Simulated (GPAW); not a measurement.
Crystal: MnCuO2 (Crednerite).

```
Cu Mn O
1.0
     2.76500   -1.44200    0.00000
     2.76500    1.44200    0.00000
    -1.48671    0.00000    5.70755
Cu Mn O
1 1 2
Direct
  0.50000 0.50000 0.50000
  0.00000 0.00000 0.00000
  0.58400 0.58400 0.85700
  0.41600 0.41600 0.14300
```

Base run:

```yaml
Program: GPAW 26.7.0
Functional: PBEsol
Potentials_or_basis: PAW data sets generated in the run's folder for this functional
Cutoff: 600 eV
Basis: pw
k_mesh: 7 × 7 × 4
Occupations: fermi-dirac, width 0.05 eV
Spin: collinear spin, ferromagnetic start
Starting_moments: "[1.6, 5.0, 0.0, 0.0] μB"
```

Its results: band gap on the k mesh none (metal or under the smearing width); pressure 12.2 GPa; net moment 3.71 μB per cell; site moments Cu +0.04; Mn +3.29; O +0.06 μB; largest force 6.046 eV/Å.

The run is repeated on the same cell with these changes: functional from PBEsol to LDA; potentials or basis from PAW data sets generated in the run's folder for this functional to the program's PAW data sets (release 1.2.1) made for this functional. What comes out?

Band gap on the k mesh none (metal or under the smearing width); pressure 2.5 GPa; net moment 3.51 μB per cell; site moments Cu +0.04; Mn +3.11; O +0.06 μB; largest force 5.472 eV/Å.

Caveats: with these Cu and Au data sets, volumes or pressures lay over 1.5 % or 2 GPa off other programs in two to four cells of ten; the cutoff is short for stress and forces, so pressures can be off by a GPa or more; the cell's inner coordinates are idealised or old, which leaves forces on the atoms; semilocal functionals often make such compounds metallic where correlation or magnetic order opens a gap, which also shifts bond lengths; only a ferromagnetic start was run, and an antiferromagnetic order may lie lower in energy.

Wall times with 4 atoms in the input: LDA single point, 2.4 min on one thread of Arm Neoverse V2; PBEsol single point, 3.3 min on one thread of Arm Neoverse V1. Each time covers all that its run computed. The hosts were shared with other jobs, which can slow a run.
